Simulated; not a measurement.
TiSi: moving Si off its site

TiSi, Cmmm, a = 3.638 Å, b = 4.205 Å, c = 3.818 Å. The structure is a Materials Project entry; whether it is the stable form wasn't checked. The program: PBE, PAW, 420 eV, Γ-centred 22×22×16 mesh on 2 atoms, Gaussian smearing 0.15 eV; no spin polarisation.

```
CELL_PARAMETERS angstrom
1.81923 -2.10241 0.00000
1.81923 2.10241 0.00000
0.00000 0.00000 3.81847
ATOMIC_POSITIONS crystal
Ti 0.50000 0.50000 0.00000
Si 0.00000 0.00000 0.50000
```

Atom 2 (Si) moves by x along the unit vector (0.707, -0.707, 0.000), with its periodic images; all else is held. y is the free energy of the cell over the start, F the force along the path summed over the moved atoms. Symmetry makes y even in x.

```tsv
x (Å)	y (meV)	F (eV/Å)
-0.1000	?	?
-0.0500	4.30	0.17
0.0000	0.00	0.00
0.0250	1.07	-0.09
0.0750	9.67	-0.26
0.0875	13.16	-0.30
```

Q: Fit y = c2 x² + c4 x⁴ to the energies of the other rows, give the force constant, and predict energy and force of the missing row.

A: Least squares on the rows shown. y = 1719.7 x² − 100.37 x⁴. The force constant is 2 c2 = 3.44 eV/Å² (for all images moving together, not for a lone atom). The force −dy/dx at the missing row is 0.34 eV/Å (computed 0.34). At x = -0.1000 the fit asked for gives 17.19 meV. The run gave 17.18 meV, so the fit is 0.01 meV too high, a small miss on the scale of the series.

Cost: 6 of the runs behind this (PBE single point; inputs of 2 atoms) needed 22 to 79 s of wall time each (median 78 s), on one thread (processor not recorded). The program was a development build.
